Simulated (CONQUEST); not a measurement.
Al3Cu2:

```
CELL_PARAMETERS angstrom
4.09195 0.00000 0.00000
0.00000 4.99278 0.00000
0.00000 0.00000 7.08747
ATOMIC_POSITIONS crystal
Cu 0.00000 0.16049 0.33333
Cu 0.50000 0.16049 0.83333
Cu 0.00000 0.83951 0.66667
Cu 0.50000 0.83951 0.16667
Al 0.00000 0.65007 0.33333
Al 0.50000 0.65007 0.83333
Al 0.00000 0.34993 0.66667
Al 0.50000 0.34993 0.16667
Al 0.00000 0.00000 0.00000
Al 0.50000 0.00000 0.50000
```

The cell comes from a database or a generator and needn't be the stable form of this composition.

| Property | Result |
| --- | --- |
| Program | CONQUEST 1.3 |
| Task | single point |
| Functional | PBEsol |
| Potentials or basis | PseudoDojo NC PBEsol, DZP, grid cutoff 150 Ha |
| k mesh | 7 × 6 × 4 |
| Occupations | fermi-dirac, width 0.05 eV |
| Spin | no spin polarisation |

On this cell: pressure 2.3 GPa; largest force 0.143 eV/Å; band gap on the k mesh none (metal or under the smearing width).

The same run follows on a disturbed copy (atoms moved at random, drawn with an rms of 0.05 Å):

```
Cu Al
1.0
     4.09195    0.00000    0.00000
     0.00000    4.99278    0.00000
     0.00000    0.00000    7.08747
Cu Al
4 6
Direct
  0.49693 0.16768 0.83489
  0.99693 0.16768 0.33489
  0.49924 0.84105 0.16431
  0.99924 0.84105 0.66431
  0.49291 0.65487 0.82999
  0.99291 0.65487 0.32999
  0.49220 0.35039 0.17111
  0.99220 0.35039 0.67111
  0.49588 0.99980 0.50906
  0.99588 0.99980 0.00906
```

Question: What does the disturbed cell give?

Answer: The energy (extrapolated to zero smearing) moves by +5.6 meV/atom; pressure 2.5 GPa; largest force 0.586 eV/Å; band gap on the k mesh none (metal or under the smearing width).

Forces in eV/Å, atoms in the order of the input:
```
Cu  -0.074 -0.042  0.265
Cu  -0.074 -0.042  0.265
Cu  -0.124 -0.089  0.231
Cu  -0.124 -0.089  0.231
Al   0.073 -0.173  0.163
Al   0.073 -0.173  0.163
Al   0.063  0.242 -0.078
Al   0.063  0.242 -0.078
Al   0.050  0.066 -0.580
Al   0.050  0.066 -0.580
```

Stress tensor (GPa, compression positive):
```
 3.05 -0.01 -0.07
-0.01  2.60  0.44
-0.07  0.44  1.83
```

Caveats: the box holds several primitive cells, so bands are folded and the points are those of the box's own zone; the basis of atomic orbitals isn't converged, which shifts pressures, moduli and gaps.

Run times: of two timed runs behind this (PBEsol single point), the shorter took 7.1 min of wall time and the longer 8.2 min, on one thread of AMD EPYC 7R43 (Zen 3). Launch command: `OMP_NUM_THREADS=1 Conquest`. The hosts were shared with other jobs, which can slow a run.
